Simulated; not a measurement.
**BaCd: under pressure**

One table from this session's results is given with a row withheld; the runs are named, their logs left out.

Method: DFT PBE, scalar-relativistic, plane waves, PAW.

1 further run of the same task is left out (set aside as unsound or not needed).

## The starting structure

It takes space group Pm-3m (No. 221, cubic). The conventional cell has a = 4.264 Å, b = 4.264 Å, c = 4.264 Å, α = 90.00°, β = 90.00°, γ = 90.00°. Around Ba (site symmetry m-3m) lie 8 Cd at 3.69 Å. Cd (site symmetry m-3m) has 8 Ba at 3.69 Å as nearest neighbours.

Coordinates:

```xyz
2
Lattice="4.2645 0.0000 0.0000 0.0000 4.2645 0.0000 0.0000 0.0000 4.2645" Properties=species:S:1:pos:R:3 pbc="T T T"
Ba    0.0000    0.0000    0.0000
Cd    2.1322    2.1322    2.1322
```

It goes back to an entry of the Materials Project, which need not be the stable form.

It is the result of an earlier relaxation at this level (volume 38.78 Å³/atom; gap on the mesh: none (metal)).

Set-up of the first run:

Input file input.yaml:

```yaml
crystal:
  lattice:
    - [4.2919091212, 0.0, 0.0]
    - [0.0, 4.2919091212, 0.0]
    - [0.0, 0.0, 4.2919091212]
  atoms:
    - { symbol: Ba, position: [0.0, 0.0, 0.0] }
    - { symbol: Cd, position: [0.5, 0.5, 0.5] }
basis:
  ecutwfc: 420
kpoints:
  mp_grid: { grid: [10, 10, 10] }
hamiltonian:
  xc: pbe
scf:
  occupations: { method: gaussian, width: 0.1 }
output:
  forces: true
  stress: true
  eigenvalues: true
relax:
  adjacent_minimum: "off"
  f_tol: 0.008
  max_steps: 50
  cell: { stress_tol: 0.08, p_target: -2.0 }
```

Run with:

```
> dft run input.yaml --threads 1 --pin off --max-ram 1331MiB --backend cpu --events-out ev --progress --plain --runs-dir out
```

Steps of the session up to this table: Target pressure -2 GPa; 2 GPa; 5 GPa; Target pressure 10 GPa; 20 GPa; Target pressure 40 GPa.

One table of the session follows, with a row left open; its other results are not shown here.

It belongs to the step «Volume, cell and gap against pressure». Lengths are those of the vectors of the cell that was run:

```
P (GPa)  V (Å³/atom)  a (Å)  b (Å)  c (Å)  ΔH (eV/atom)
     -2        44.22  4.455  4.455  4.455        -0.515
      0        38.78  4.264  4.264  4.264         0.000
      2            ?      ?      ?      ?             ?
      5        32.56  4.023  4.023  4.023         1.099
     10        29.35  3.886  3.886  3.886         2.060
     20        25.64  3.715  3.715  3.715         3.764
     40        21.80  3.519  3.519  3.519         6.697
```

**Question.** Estimate the row for P (GPa) = 2.

Worked estimate for «V (Å³/atom)». A straight line through the neighbours (0, 38.78) and (5, 32.56) gives 38.78 + (32.56 − 38.78) × (2 − 0) / (5 − 0) = 36.29; a parabola fitted to 4 rows on both sides gives 36.00.

The run gave: V (Å³/atom): 35.53; a (Å): 4.142; b (Å): 4.142; c (Å): 4.142; ΔH (eV/atom): 0.463. In «V (Å³/atom)» the line misses by +0.76 and the parabola by +0.47.

ΔH is E + PV over the energy at zero pressure; a, b and c are the vectors of the computed cell. 

To keep in mind: Other structures may take over in this range; these runs cannot find them.

Timing: 6 of the runs behind this (inputs of 2 atoms) needed 9.2 to 18 s of wall time each (median 15 s), on one thread (processor not recorded). The program was a development build.
